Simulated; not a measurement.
Debugging a calculation of TiAl2

The input below was meant for crystalline TiAl2, with PBEsol, plane waves and PAW.

```yaml
crystal:
  lattice:
    - [1.97955, -6.0472, 0.0]
    - [1.97955, 6.0472, 0.0]
    - [0.0, 0.0, 4.0315]
  atoms:
    - { symbol: Ti, position: [0.649, 0.351, 0.0] }
    - { symbol: Ti, position: [0.351, 0.649, 0.0] }
    - { symbol: Al, position: [0.0, 0.0, 0.0] }
    - { symbol: Al, position: [0.824, 0.176, 0.5] }
    - { symbol: Al, position: [0.176, 0.824, 0.5] }
    - { symbol: Al, position: [0.5, 0.5, 0.5] }
basis:
  ecutwfc: 420
kpoints:
  mp_grid: { grid: [10, 10, 10] }
hamiltonian:
  xc: pbesol
scf:
  occupations: { method: gaussian, width: 0.1 }
  max_iter: 2
  convergence: { accept_max_iter: true }
  initial_density: { chi_scale: 0, normalization: atom }
output:
  forces: true
  stress: true
  eigenvalues: true
```

Command:

```bash
dft run input.yaml --threads 1 --pin off --max-ram 2560MiB --backend cpu --events-out ev --progress --plain --runs-dir out
```

The program printed (HF is the Harris–Foulkes energy, dr2 the density residual in eV):

```text
Warning: output.stress: scf.convergence.accept_max_iter lets an SCF close with its threshold on dr2 unmet. What such a close leaves in the stress no threshold then bounds, and a free energy that looks settled does not show it. To mend it, remove scf.convergence.accept_max_iter
Pseudopotential: Ti, paw, valence charge 12, recommended cutoff 420 eV (normal)
Pseudopotential: Al, paw, valence charge 3, recommended cutoff 420 eV (normal)
Crystal: 6 atoms, lattice volume = 96.520 Å³
Basis set: ecut = 420 eV, 1899 PW (Γ), exchange–correlation on 90×90×54 points (8 copies of the dense FFT grid, shifted against one another)
Bands: 24, of which v1, the nominal top of the filled ones, is band 18 counted from 1 (17 counted from 0)
Symmetry: 8 space group operations
Space group: Cmmm (ITA 65), of the structure as read, at distance tolerance 4.6e-5 Å
k-points: 186 of 1000
PAW frozen core: Ti, regenerated for the run's functional, and the local potential with it (the file was generated under x = pbe(κ = 0.804, μ = 0.2195), c = pbe(β = 0.0667))
PAW frozen core: Al, regenerated for the run's functional, and the local potential with it (the file was generated under x = pbe(κ = 0.804, μ = 0.2195), c = pbe(β = 0.0667))
Initial density: superposition of atomic densities
SCF iter   1: HF=-7049.087336 eV  Δρ=3.60e-2  dr2=1.40e0
SCF iter   2: F=-7048.364086 eV  HF=-7048.720128 eV  Δρ=1.96e-2  dr2=5.34e-1
stopped at the declared iteration budget: scf.max_iter = 2 spent with dr2 = 5.3e-1 eV against the standard gate 1.0e-7 eV (scf.convergence.accept_max_iter; the run is reported unconverged — every observable carries the unconverged density's error)
SCF 1 stopped at its iteration budget after 2 iterations (unconverged): F = -7048.364086 eV  dr2 = 5.34e-1
SCF stopped at the declared iteration budget after 2 iterations (unconverged)
Free energy (F): -7048.364086 eV
E sigma→0 (E₀):  -7048.358204 eV
Entropy (-TS):   -0.011764 eV (-1.961 meV/atom)
Fermi energy:    9.993762 eV
--- Forces (eV/Å), atoms counted from 1 ---
  atom   1  Ti    -0.00000000    -0.84782541     0.00000000
  atom   2  Ti     0.00000000     0.84782541     0.00000000
  atom   3  Al    -0.00000000    -0.00000000     0.00000000
  atom   4  Al     0.00000000    -0.05819614     0.00000000
  atom   5  Al    -0.00000000     0.05819614     0.00000000
  atom   6  Al    -0.00000000     0.00000000     0.00000000
--- Stress (GPa, compression-positive) ---
       -3.231133      -0.000000       0.000000
       -0.000000      -1.861454      -0.000000
        0.000000      -0.000000      -4.401414
  P = ⅓ Tr σ = -3.1647 GPa (-31.647 kbar)
```

Task: What is the cause?
A. A Hubbard U on a shell that the atom lacks
B. An atom left out of the cell, with fixed occupations
C. An unconverged density accepted at the iteration limit
D. Starting moments without spin polarisation
E. A Hubbard U on a species that isn't in the cell

Result: C. The numbers come from a density that isn't self-consistent. The cure is a higher limit and no acceptance.

The change to the input (which also takes the starting density of the reference run):

```diff
 scf:
-  max_iter: 2
-  convergence: { accept_max_iter: true }
-  initial_density: { chi_scale: 0, normalization: atom }
```

The mended run converges, with a pressure of -2.81 GPa, a largest force of 0.859 eV/Å, no gap.

The mended run took 14 s on 1 thread of Intel(R) Xeon(R) 6975P-C (Granite Rapids) (shared host), peak memory 0.65 GiB.